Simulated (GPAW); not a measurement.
InPd:

```
CELL_PARAMETERS angstrom
3.27188 0.00000 0.00000
0.00000 3.27188 0.00000
0.00000 0.00000 3.27188
ATOMIC_POSITIONS crystal
In 0.00000 0.00000 0.00000
Pd 0.50000 0.50000 0.50000
```

The cell comes from a database or a generator and needn't be the stable form of this composition.

```yaml
Program: GPAW 26.7.0
Task: relaxation of cell and atoms
Functional: PBEsol
Dispersion: D4
Potentials_or_basis: PAW data sets generated in the run's folder for this functional
Cutoff: 600 eV
Basis: pw
k_mesh: 8 × 8 × 8
Occupations: fermi-dirac, width 0.05 eV
Spin: no spin polarisation
```

At the start: pressure -5.5 GPa; volume 17.51 Å³/atom.

Task: How do energy, volume and symmetry change on relaxing?

Result: Over 4 steps the energy falls by 12.9 meV/atom and the volume is 16.80 Å³/atom (-4.1 %); space group Pm-3m (No. 221, to 0.05 Å).

The path:
| step | energy change (eV) | largest force (eV/Å) | pressure (GPa) | volume (Å³) |
| --- | --- | --- | --- | --- |
| 1 | 0.0000 | 0.0000 | -5.55 | 35.03 |
| 2 | -0.0134 | 0.0000 | -3.97 | 34.57 |
| 3 | -0.0256 | 0.0000 | 0.35 | 33.51 |
| 4 | -0.0257 | 0.0000 | -0.02 | 33.59 |

Final structure:
```cif
data_structure
_symmetry_space_group_name_H-M 'P 1'
_symmetry_Int_Tables_number 1
_cell_length_a 3.2265
_cell_length_b 3.2265
_cell_length_c 3.2265
_cell_angle_alpha 90.000
_cell_angle_beta 90.000
_cell_angle_gamma 90.000
_cell_volume 33.59
loop_
_atom_site_label
_atom_site_type_symbol
_atom_site_fract_x
_atom_site_fract_y
_atom_site_fract_z
_atom_site_occupancy
In1 In 0.00000 0.00000 0.00000 1
Pd1 Pd 0.50000 0.50000 0.50000 1
```

Caveat: the real-space grid changes only in steps as the cell moves; pairwise dispersion overbinds metals, which lowers pressure and volume.

Timing: the PBEsol+D4 cell relaxation behind this (2 atoms in its input) needed 68 s of wall time on one thread of Arm Neoverse V1. The host was shared with other jobs, which can slow a run.
